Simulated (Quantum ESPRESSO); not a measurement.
# LaNi2P2 (I4/mmm) in Quantum ESPRESSO: equation of state

How stiff is LaNi2P2 in PBEsol, and what volume does it want? The cell is scaled to several volumes.

Program: Quantum ESPRESSO 7.5. These are calculated values, not measurements. Logs are shortened: lines on timing, memory, paths and dates and some standing lists are left out, and cuts for length are marked.

### 1 The crystal as given

Symmetry: I4/mmm, No. 139, tetragonal system. Conventional cell: a = 4.007 Å, b = 4.007 Å, c = 9.632 Å, α = 90.00°, β = 90.00°, γ = 90.00°. Around La (site symmetry 4/mmm) lie 8 P at 3.07 Å and 8 Ni at 3.13 Å. Ni (site symmetry -4m2) has 4 P at 2.34 Å as nearest neighbours. P (site symmetry 4mm) is surrounded by 4 Ni at 2.34 Å and 1 P at 2.39 Å.

### 2 Single point, PBEsol, collinear spin, ferromagnetic start, 14.54 Å³/atom

Contents of pw.in:

```
&CONTROL
  calculation = 'scf'
  prefix = 'pwscf'
  outdir = './tmp'
  pseudo_dir = './pseudo'
  tstress = .true.
  disk_io = 'nowf'
/
&SYSTEM
  ibrav = 0
  nat = 5
  ntyp = 3
  ecutwfc = 45
  ecutrho = 360
  nbnd = 42
  occupations = 'smearing'
  smearing = 'fd'
  degauss = 0.00367493
  nspin = 2
  starting_magnetization(1) = 0
  starting_magnetization(2) = 0.0556
  starting_magnetization(3) = 0
/
&ELECTRONS
  conv_thr = 1d-09
  electron_maxstep = 120
  mixing_beta = 0.3
/
ATOMIC_SPECIES
La   138.9055 la_pbesol_v1.uspp.F.UPF
Ni    58.6934 ni_pbesol_v1.4.uspp.F.UPF
P     30.9738 p_pbesol_v1.5.uspp.F.UPF
CELL_PARAMETERS angstrom
  -1.9626007688    1.9626007688    4.7176866996
   1.9626007688   -1.9626007688    4.7176866996
   1.9626007688    1.9626007688   -4.7176866996
ATOMIC_POSITIONS crystal
La     0.0000000000    0.0000000000    0.0000000000
Ni     0.2500000000    0.7500000000    0.5000000000
Ni     0.7500000000    0.2500000000    0.5000000000
P      0.6240000000    0.6240000000    0.0000000000
P      0.3760000000    0.3760000000    0.0000000000
K_POINTS automatic
9 9 9 0 0 0
```

Potentials or basis: GBRV 1.5 PBEsol.

On the command line:

```sh
> OMP_NUM_THREADS=1 mpirun -n 2 pw.x -nk 2 -in pw.in > pw.out
```

pw.out:

```text
This program is part of the open-source Quantum ESPRESSO suite
     for quantum simulation of materials; please cite
         "P. Giannozzi et al., J. Phys.:Condens. Matter 21 395502 (2009);
         "P. Giannozzi et al., J. Phys.:Condens. Matter 29 465901 (2017);
         "P. Giannozzi et al., J. Chem. Phys. 152 154105 (2020);
     in publications or presentations arising from this work. More details at

     Message from routine setup:
     using ibrav=0 with symmetry is DISCOURAGED, use correct ibrav instead

     K-points division:     npool     =       2
     Subspace diagonalization in iterative solution of the eigenvalue problem:
     a serial algorithm will be used

     G-vector sticks info
     --------------------
     sticks:   dense  smooth     PW     G-vecs:    dense   smooth      PW
     Sum        2683    1341    425                56653    20007    3493

     Using Slab Decomposition

     bravais-lattice index     =            0
     lattice parameter (alat)  =      10.3436  a.u.
     unit-cell volume          =     490.5120 (a.u.)^3
     number of atoms/cell      =            5
     number of atomic types    =            3
     number of electrons       =        57.00
     number of Kohn-Sham states=           42
     kinetic-energy cutoff     =      45.0000  Ry
     charge density cutoff     =     360.0000  Ry
     scf convergence threshold =      1.0E-09
     mixing beta               =       0.3000
     number of iterations used =            8  plain     mixing
     Exchange-correlation= SLA  PW   PSX  PSC
                           (   1   4  10   8   0   0   0)

     celldm(1)=  10.343583  celldm(2)=   0.000000  celldm(3)=   0.000000
     celldm(4)=   0.000000  celldm(5)=   0.000000  celldm(6)=   0.000000

     crystal axes: (cart. coord. in units of alat)
               a(1) = (  -0.358558   0.358558   0.861900 )
               a(2) = (   0.358558  -0.358558   0.861900 )
               a(3) = (   0.358558   0.358558  -0.861900 )

     reciprocal axes: (cart. coord. in units 2 pi/alat)
               b(1) = (  0.000000  1.394473  0.580114 )
               b(2) = (  1.394473  0.000000  0.580114 )
               b(3) = (  1.394473  1.394473  0.000000 )

     PseudoPot. # 1 for La read from file:
     la_pbesol_v1.uspp.F.UPF
     Pseudo is Ultrasoft + core correction, Zval = 11.0
     Generated by new atomic code, or converted to UPF format
     Using radial grid of  995 points,  8 beta functions with:
                l(1) =   0
                l(2) =   0
                l(3) =   1
                l(4) =   1
                l(5) =   2
                l(6) =   2
                l(7) =   3
                l(8) =   3
     Q(r) pseudized with  8 coefficients,  rinner =    1.700   1.700   1.700
                                                       1.700   1.700   1.700
                                                       1.700

     PseudoPot. # 2 for Ni read from file:
     ni_pbesol_v1.4.uspp.F.UPF
     Pseudo is Ultrasoft + core correction, Zval = 18.0
     Generated by new atomic code, or converted to UPF format
     Using radial grid of  865 points,  6 beta functions with:
                l(1) =   0
                l(2) =   0
                l(3) =   1
                l(4) =   1
                l(5) =   2
                l(6) =   2
     Q(r) pseudized with 10 coefficients,  rinner =    0.980   0.980   0.980
                                                       0.980   0.980

     PseudoPot. # 3 for P  read from file:
     p_pbesol_v1.5.uspp.F.UPF
     Pseudo is Ultrasoft + core correction, Zval =  5.0
     Generated by new atomic code, or converted to UPF format
     Using radial grid of  903 points,  6 beta functions with:
                l(1) =   0
                l(2) =   0
                l(3) =   1
                l(4) =   1
                l(5) =   2
                l(6) =   2
     Q(r) pseudized with  8 coefficients,  rinner =    1.300   1.300   1.300
                                                       1.300   1.300

     atomic species   valence    mass     pseudopotential
     La               11.00   138.90550     La( 1.00)
     Ni               18.00    58.69340     Ni( 1.00)
     P                 5.00    30.97380     P ( 1.00)

     Starting magnetic structure
     atomic species   magnetization
     La              0.000
     Ni              0.056
     P               0.000

     16 Sym. Ops., with inversion, found

   Cartesian axes

     site n.     atom                  positions (alat units)
         1        La     tau(   1) = (   0.0000000   0.0000000   0.0000000  )
         2        Ni     tau(   2) = (   0.3585583   0.0000000   0.4309501  )
         3        Ni     tau(   3) = (   0.0000000   0.3585583   0.4309501  )
         4        P      tau(   4) = (  -0.0000000  -0.0000000   1.0756514  )
         5        P      tau(   5) = (  -0.0000000  -0.0000000   0.6481489  )

[... 96 lines left out ...]
     Davidson diagonalization with overlap
     ethr =  1.92E-03,  avg # of iterations =  5.7

     negative rho (up, down):  2.407E-02 2.402E-02

     total energy              =    -819.72157365 Ry
     estimated scf accuracy    <       0.08176829 Ry

     total magnetization       =     0.08 Bohr mag/cell
     absolute magnetization    =     0.20 Bohr mag/cell

     iteration #  8     ecut=    45.00 Ry     beta= 0.30
     Davidson diagonalization with overlap
     ethr =  1.43E-04,  avg # of iterations =  5.0

     negative rho (up, down):  3.037E-02 3.023E-02

     total energy              =    -819.68576436 Ry
     estimated scf accuracy    <       0.14146623 Ry

     total magnetization       =     0.06 Bohr mag/cell
     absolute magnetization    =     0.16 Bohr mag/cell

     iteration #  9     ecut=    45.00 Ry     beta= 0.30
     Davidson diagonalization with overlap
     ethr =  1.43E-04,  avg # of iterations =  4.8

     negative rho (up, down):  2.714E-02 2.692E-02

     total energy              =    -819.70574058 Ry
     estimated scf accuracy    <       0.06191140 Ry

     total magnetization       =     0.04 Bohr mag/cell
     absolute magnetization    =     0.10 Bohr mag/cell

     iteration # 10     ecut=    45.00 Ry     beta= 0.30
     Davidson diagonalization with overlap
     ethr =  1.09E-04,  avg # of iterations =  1.1

     negative rho (up, down):  2.589E-02 2.570E-02

     total energy              =    -819.70983087 Ry
     estimated scf accuracy    <       0.00432856 Ry

     total magnetization       =     0.02 Bohr mag/cell
     absolute magnetization    =     0.07 Bohr mag/cell
[... 29 lines left out ...]
     negative rho (up, down):  2.576E-02 2.569E-02

     total energy              =    -819.71082792 Ry
     estimated scf accuracy    <       0.00135237 Ry

     total magnetization       =     0.00 Bohr mag/cell
     absolute magnetization    =     0.01 Bohr mag/cell

     iteration # 14     ecut=    45.00 Ry     beta= 0.30
     Davidson diagonalization with overlap
     ethr =  2.37E-06,  avg # of iterations =  1.6

     negative rho (up, down):  2.552E-02 2.549E-02

     total energy              =    -819.71080875 Ry
     estimated scf accuracy    <       0.00034502 Ry

     total magnetization       =     0.00 Bohr mag/cell
     absolute magnetization    =     0.01 Bohr mag/cell

     iteration # 15     ecut=    45.00 Ry     beta= 0.30
     Davidson diagonalization with overlap
     ethr =  6.05E-07,  avg # of iterations =  4.3

     negative rho (up, down):  2.551E-02 2.549E-02

     total energy              =    -819.71087559 Ry
     estimated scf accuracy    <       0.00000635 Ry

     total magnetization       =     0.00 Bohr mag/cell
     absolute magnetization    =     0.00 Bohr mag/cell

     iteration # 16     ecut=    45.00 Ry     beta= 0.30
     Davidson diagonalization with overlap
     ethr =  1.11E-08,  avg # of iterations =  7.5

     negative rho (up, down):  2.551E-02 2.550E-02

     total energy              =    -819.71089197 Ry
     estimated scf accuracy    <       0.00000015 Ry

     total magnetization       =     0.00 Bohr mag/cell
     absolute magnetization    =     0.00 Bohr mag/cell

     iteration # 17     ecut=    45.00 Ry     beta= 0.30
     Davidson diagonalization with overlap
     ethr =  2.67E-10,  avg # of iterations =  3.9

     negative rho (up, down):  2.550E-02 2.550E-02

     total energy              =    -819.71089205 Ry
     estimated scf accuracy    <       0.00000009 Ry

     total magnetization       =    -0.00 Bohr mag/cell
     absolute magnetization    =     0.00 Bohr mag/cell

     iteration # 18     ecut=    45.00 Ry     beta= 0.30
     Davidson diagonalization with overlap
     ethr =  1.50E-10,  avg # of iterations =  1.1

     negative rho (up, down):  2.550E-02 2.550E-02

     total energy              =    -819.71089205 Ry
     estimated scf accuracy    <       0.00000002 Ry

     total magnetization       =     0.00 Bohr mag/cell
     absolute magnetization    =     0.00 Bohr mag/cell

     iteration # 19     ecut=    45.00 Ry     beta= 0.30
     Davidson diagonalization with overlap
     ethr =  3.66E-11,  avg # of iterations =  2.2

     negative rho (up, down):  2.550E-02 2.550E-02

     Magnetic moment per site  (integrated on atomic sphere of radius R)
     atom   1 (R=0.227)  charge=  8.2411  magn= -0.0000
     atom   2 (R=0.173)  charge= 16.3598  magn= -0.0000
     atom   3 (R=0.173)  charge= 16.3598  magn= -0.0000
     atom   4 (R=0.173)  charge=  2.7184  magn=  0.0000
     atom   5 (R=0.173)  charge=  2.7184  magn=  0.0000

     End of self-consistent calculation

     Number of k-points >= 100: set verbosity='high' to print the bands.

     the Fermi energy is    15.8000 ev

!    total energy              =    -819.71089205 Ry
     estimated scf accuracy    <          5.8E-10 Ry
     smearing contrib. (-TS)   =      -0.00098422 Ry
     internal energy E=F+TS    =    -819.70990783 Ry

     The total energy is F=E-TS. E is the sum of the following terms:
     one-electron contribution =    -558.95179376 Ry
     hartree contribution      =     314.38708644 Ry
     xc contribution           =    -131.73681710 Ry
     ewald contribution        =    -443.40838342 Ry

     total magnetization       =    -0.00 Bohr mag/cell
     absolute magnetization    =     0.00 Bohr mag/cell

     convergence has been achieved in  19 iterations

     Computing stress (Cartesian axis) and pressure

     negative rho (up, down):  2.550E-02 2.550E-02
          total   stress  (Ry/bohr**3)                   (kbar)     P=       30.15
   0.00022194  -0.00000000   0.00000000           32.65       -0.00        0.00
  -0.00000000   0.00022194   0.00000000           -0.00       32.65        0.00
   0.00000000   0.00000000   0.00017100            0.00        0.00       25.15

=------------------------------------------------------------------------------=
   JOB DONE.
=------------------------------------------------------------------------------=
```

Wall time 4.3 min (2 MPI ranks of Intel Xeon 6975P-C (Granite Rapids), shared host); peak memory 0.96 GiB.

Results:

```yaml
Free_energy: -11152.7348 eV
Pressure: 3.0 GPa
Band_gap_on_the_k_mesh: none (metal or under the smearing width)
Net_moment: 0.00 μB per cell
Absolute_moment: 0.00 μB per cell
Valence_electrons_inside_the_program's_atomic_spheres: La 8.24; Ni 16.36; P 2.72
```

### 3 Single point, PBEsol, collinear spin, ferromagnetic start, 14.85 Å³/atom

pw.in: that of step 2 with these lines changed.

```diff
@@ -33,5 +33,5 @@
 CELL_PARAMETERS angstrom
-  -1.9626007688    1.9626007688    4.7176866996
-   1.9626007688   -1.9626007688    4.7176866996
-   1.9626007688    1.9626007688   -4.7176866996
+  -1.9764223564    1.9764223564    4.7509109400
+   1.9764223564   -1.9764223564    4.7509109400
+   1.9764223564    1.9764223564   -4.7509109400
 ATOMIC_POSITIONS crystal
```

Potentials or basis: GBRV 1.5 PBEsol.

On the command line:

```sh
> OMP_NUM_THREADS=1 mpirun -n 2 pw.x -nk 2 -in pw.in > pw.out
```

Run time: 4.7 min. Hardware: 2 MPI ranks of Intel Xeon 6975P-C (Granite Rapids), shared host; peak memory 0.98 GiB.

It converged, with:

```
Free energy                                           : -11152.7484 eV
Pressure                                              : -0.4 GPa
Band gap on the k mesh                                : none (metal or under the smearing width)
Net moment                                            : 0.00 μB per cell
Absolute moment                                       : 0.00 μB per cell
Valence electrons inside the program's atomic spheres : La 8.27; Ni 16.38; P 2.74
```

### 4 Single point, PBEsol, collinear spin, ferromagnetic start, 15.16 Å³/atom

pw.in: that of step 3 with these lines changed.

```diff
@@ -33,5 +33,5 @@
 CELL_PARAMETERS angstrom
-  -1.9764223564    1.9764223564    4.7509109400
-   1.9764223564   -1.9764223564    4.7509109400
-   1.9764223564    1.9764223564   -4.7509109400
+  -1.9900532861    1.9900532861    4.7836768784
+   1.9900532861   -1.9900532861    4.7836768784
+   1.9900532861    1.9900532861   -4.7836768784
 ATOMIC_POSITIONS crystal
```

On the command line:

```sh
> OMP_NUM_THREADS=1 mpirun -n 2 pw.x -nk 2 -in pw.in > pw.out
```

Run time: 4.8 min. Hardware: 2 MPI ranks of Intel Xeon 6975P-C (Granite Rapids), shared host; peak memory 0.98 GiB.

The run converged. Its results:

```yaml
Free_energy: -11152.7311 eV
Pressure: -3.4 GPa
Band_gap_on_the_k_mesh: none (metal or under the smearing width)
Net_moment: 0.00 μB per cell
Absolute_moment: 0.00 μB per cell
Valence_electrons_inside_the_program's_atomic_spheres: La 8.29; Ni 16.40; P 2.77
```

### 5 Single point, PBEsol, collinear spin, ferromagnetic start, 15.47 Å³/atom

pw.in: that of step 4 with these lines changed.

```diff
@@ -33,5 +33,5 @@
 CELL_PARAMETERS angstrom
-  -1.9900532861    1.9900532861    4.7836768784
-   1.9900532861   -1.9900532861    4.7836768784
-   1.9900532861    1.9900532861   -4.7836768784
+  -2.0035000000    2.0035000000    4.8160000000
+   2.0035000000   -2.0035000000    4.8160000000
+   2.0035000000    2.0035000000   -4.8160000000
 ATOMIC_POSITIONS crystal
```

On the command line:

```sh
> OMP_NUM_THREADS=1 mpirun -n 2 pw.x -nk 2 -in pw.in > pw.out
```

Wall time 5.8 min (2 MPI ranks of Intel Xeon 6975P-C (Granite Rapids), shared host); peak memory 1 GiB.

The run converged. Its results:

* Free energy: -11152.6863 eV
* Pressure: -6.0 GPa
* Band gap on the k mesh: none (metal or under the smearing width)
* Net moment: 0.00 μB per cell
* Absolute moment: 0.00 μB per cell
* Valence electrons inside the program's atomic spheres: La 8.31; Ni 16.42; P 2.80

### 6 Single point, PBEsol, collinear spin, ferromagnetic start, 15.77 Å³/atom

pw.in: that of step 5 with these lines changed.

```diff
@@ -33,5 +33,5 @@
 CELL_PARAMETERS angstrom
-  -2.0035000000    2.0035000000    4.8160000000
-   2.0035000000   -2.0035000000    4.8160000000
-   2.0035000000    2.0035000000   -4.8160000000
+  -2.0167685986    2.0167685986    4.8478949692
+   2.0167685986   -2.0167685986    4.8478949692
+   2.0167685986    2.0167685986   -4.8478949692
 ATOMIC_POSITIONS crystal
```

Potentials or basis: GBRV 1.5 PBEsol.

On the command line:

```sh
> OMP_NUM_THREADS=1 mpirun -n 2 pw.x -nk 2 -in pw.in > pw.out
```

Run time: 5.5 min. Hardware: 2 MPI ranks of Intel Xeon 6975P-C (Granite Rapids), shared host; peak memory 1.1 GiB.

It converged, with:

```
Free energy                                           : -11152.6173 eV
Pressure                                              : -8.4 GPa
Band gap on the k mesh                                : none (metal or under the smearing width)
Net moment                                            : 0.00 μB per cell
Absolute moment                                       : 0.00 μB per cell
Valence electrons inside the program's atomic spheres : La 8.33; Ni 16.44; P 2.82
```

### 7 Single point, PBEsol, collinear spin, ferromagnetic start, 16.08 Å³/atom

pw.in: that of step 6 with these lines changed.

```diff
@@ -33,5 +33,5 @@
 CELL_PARAMETERS angstrom
-  -2.0167685986    2.0167685986    4.8478949692
-   2.0167685986   -2.0167685986    4.8478949692
-   2.0167685986    2.0167685986   -4.8478949692
+  -2.0298648656    2.0298648656    4.8793756888
+   2.0298648656   -2.0298648656    4.8793756888
+   2.0298648656    2.0298648656   -4.8793756888
 ATOMIC_POSITIONS crystal
```

On the command line:

```sh
> OMP_NUM_THREADS=1 mpirun -n 2 pw.x -nk 2 -in pw.in > pw.out
```

Wall time 5.3 min (2 MPI ranks of Intel Xeon 6975P-C (Granite Rapids), shared host); peak memory 1.1 GiB.

It converged, with:

| Property | Result |
| --- | --- |
| Free energy | -11152.5267 eV |
| Pressure | -10.5 GPa |
| Band gap on the k mesh | none (metal or under the smearing width) |
| Net moment | 0.00 μB per cell |
| Absolute moment | 0.00 μB per cell |
| Valence electrons inside the program's atomic spheres | La 8.35; Ni 16.46; P 2.85 |

### 8 Single point, PBEsol, collinear spin, ferromagnetic start, 16.39 Å³/atom

pw.in: that of step 7 with these lines changed.

```diff
@@ -33,5 +33,5 @@
 CELL_PARAMETERS angstrom
-  -2.0298648656    2.0298648656    4.8793756888
-   2.0298648656   -2.0298648656    4.8793756888
-   2.0298648656    2.0298648656   -4.8793756888
+  -2.0427942897    2.0427942897    4.9104553528
+   2.0427942897   -2.0427942897    4.9104553528
+   2.0427942897    2.0427942897   -4.9104553528
 ATOMIC_POSITIONS crystal
```

On the command line:

```sh
> OMP_NUM_THREADS=1 mpirun -n 2 pw.x -nk 2 -in pw.in > pw.out
```

It took 5.8 min on 2 MPI ranks of Intel Xeon 6975P-C (Granite Rapids), shared host; peak memory 1.1 GiB.

The run converged. Its results:

| Property | Result |
| --- | --- |
| Free energy | -11152.4171 eV |
| Pressure | -12.3 GPa |
| Band gap on the k mesh | none (metal or under the smearing width) |
| Net moment | 0.00 μB per cell |
| Absolute moment | 0.00 μB per cell |
| Valence electrons inside the program's atomic spheres | La 8.37; Ni 16.48; P 2.87 |

### 9 Equation of state, PBEsol, collinear spin, ferromagnetic start

Potentials or basis: GBRV 1.5 PBEsol.

This step only gathers the single runs of the series.

Results:

```yaml
Equilibrium_volume: 14.82 Å³/atom
Bulk_modulus_at_fixed_shape_and_positions: 155 GPa
Pressure_derivative_of_the_bulk_modulus: 4.8
```

Energy against volume, from the lowest point:
```csv
volume (Å³/atom),energy (meV/atom)
14.537,2.71
14.847,0.00
15.156,3.47
15.465,12.41
15.774,26.23
16.084,44.34
16.393,66.26
```

Caveat: the cell was scaled at fixed shape and fractional positions, which overstates the stiffness of a crystal with free parameters, most of all of layers and chains.
